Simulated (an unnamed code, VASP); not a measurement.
# One calculation of AlGaN2, two programs

Contents of INCAR:

```
ALGO = Normal ; EDIFF = 1E-6
ENCUT = 520 ; GGA = PE
ISIF = 2 ; ISMEAR = 0
LASPH = True ; LCHARG = False
LREAL = False ; LWAVE = False
NBANDS = 21 ; NELM = 100
PREC = Accurate ; SIGMA = 0.02
```

Contents of KPOINTS:

```
k-points
0
Gamma
  12 12 6
```

File POSCAR:

```
AlGaN2
1.0
    3.2222477104      0.0000000000      0.0000000000
   -1.6111238551      2.7905483744      0.0000000000
    0.0000000000      0.0000000000      5.1451613136
Al Ga N
1 1 2
Direct
    0.0000000000      0.0000000000      1.0324914082
    0.6666666700      0.3333333300      0.5224392869
    0.6666666700      0.3333333300      0.0801774090
    0.0000000000      0.0000000000      0.6012919060
```

Input for the unnamed code:

```yaml
crystal:
  lattice:
    - [3.2222477104, 0.0, 0.0]
    - [-1.6111238551, 2.7905483744, 0.0]
    - [0.0, 0.0, 5.1451613136]
  atoms:
    - { symbol: Al, position: [0.0, 0.0, 1.0324914082] }
    - { symbol: Ga, position: [0.66666667, 0.33333333, 0.5224392869] }
    - { symbol: "N", position: [0.66666667, 0.33333333, 0.080177409] }
    - { symbol: "N", position: [0.0, 0.0, 0.601291906] }
basis:
  ecutwfc: 420
kpoints:
  mp_grid: { grid: [12, 12, 6] }
hamiltonian:
  xc: pbe
scf:
  occupations: { method: gaussian, width: 0.02 }
output:
  forces: true
  stress: true
  eigenvalues: true
```

Alike in both runs: task single point; functional PBE; k mesh 12 × 12 × 6; occupations gaussian, width 0.02 eV; no spin polarisation.

|  | VASP | unnamed code |
| --- | --- | --- |
| version | VASP 6.6.1 | unnamed code |
| potentials or method | VASP PAW PBE potentials, release 64 (Al, Ga_d, N) | scalar-relativistic, plane waves, PAW |
| plane-wave cutoff (eV) | 520 | 420 |
| valence electrons in the cell | 26 | 26 |

The unnamed code gave:

```
gap on the k mesh at the Fermi level (eV)       : 1.86
least direct gap on the mesh (eV)               : 1.86
pressure (GPa)                                  : -2.2
largest component of the traceless stress (GPa) : 5.80
rms of the force components (eV/Å)              : 0.721
```

Question: Estimate VASP's values.

Answer: gap on the k mesh at the Fermi level (eV): 1.87; least direct gap on the mesh (eV): 1.87; pressure (GPa): -2.4; largest component of the traceless stress (GPa): 5.69; rms of the force components (eV/Å): 0.720.

Atom by atom the forces differ by 0.004 eV/Å (rms over components).

Caveats: forces of over 1 eV/Å show positions far from the minimum, so gaps and moduli don't describe the material at rest. A k mesh can miss the band edges.

Time and hardware:

- unnamed code: 7.5 s of wall time on 1 thread (processor not recorded), started by `dft run input.yaml --threads 1 --pin off --max-ram 1331MiB --backend cpu --events-out ev --progress --plain --runs-dir out`.

Each time is that of a single run on a host shared with other jobs, which can slow it. A run may also have computed things that aren't shown. The unnamed code was a development build.
